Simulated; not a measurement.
**Al₃GaN₄ (Pm), clamped-ion strain scan**

All numbers below come from DFT PBE, scalar-relativistic, plane waves, PAW. Cutoff 420 eV, Γ-centred 6×8×4 k-points, Gaussian smearing of 0.05 eV. No spin polarisation. Energies are free energies at this smearing, counted from the undisturbed cell; pressure is positive in compression.

The starting cell (relaxed at this level; it needn't be the usual structure):

```
Al Ga N
1.0
     5.08300    0.00000   -0.00018
     0.00000    3.15106    0.00000
    -0.00358    0.00000    5.45540
Al Ga N
3 1 4
Cartesian
  2.5418 1.5755 0.9126
  0.0003 1.5755 4.5554
  0.0036 0.0000 1.8084
  2.5361 0.0000 3.6344
  0.5572 0.0000 3.6348
  0.6237 1.5755 0.9119
  3.1781 1.5755 4.5892
  3.1689 0.0000 1.7745
```

The cell is strained by ε times the Voigt pattern (0, 1, 0, 0, 0, 0) (xx, yy, zz, yz, xz, xy; engineering shear) with fractional coordinates fixed.

| ε | ΔE (meV/atom) | stress summed along the pattern (GPa, tension positive) | pressure (GPa) | gap on the mesh (eV) |
| --- | --- | --- | --- | --- |
| -0.1000 | 183.2 | -60.51 | 27.4 | 3.43 |
| -0.0750 | ? | ? | 18.7 | 3.50 |
| -0.0500 | 40.5 | -25.18 | 11.4 | 3.50 |
| -0.0250 | 9.5 | -11.50 | 5.2 | 3.46 |
| 0.0000 | 0.0 | 0.00 | 0.0 | 3.37 |
| 0.0250 | ? | 9.60 | ? | 3.16 |
| 0.0500 | 31.8 | 17.57 | ? | ? |
| 0.0750 | 67.5 | 24.11 | -11.2 | 2.69 |
| 0.0875 | 89.3 | 26.90 | -12.5 | 2.58 |
| 0.1000 | 113.3 | 29.40 | -13.7 | 2.46 |

(1) Give the withheld values.

Answers

(1) ΔE (meV/atom) at ε = -0.0750: 96.8; stress summed along the pattern (GPa, tension positive) at ε = -0.0750: -41.38; ΔE (meV/atom) at ε = 0.0250: 8.4; pressure (GPa) at ε = 0.0250: -4.4; pressure (GPa) at ε = 0.0500: -8.1; gap on the mesh (eV) at ε = 0.0500: 2.93.

Cost: 10 runs of about 2.9 core-minutes in all, on Intel Xeon Processor @ 2.70GHz (shared hosts).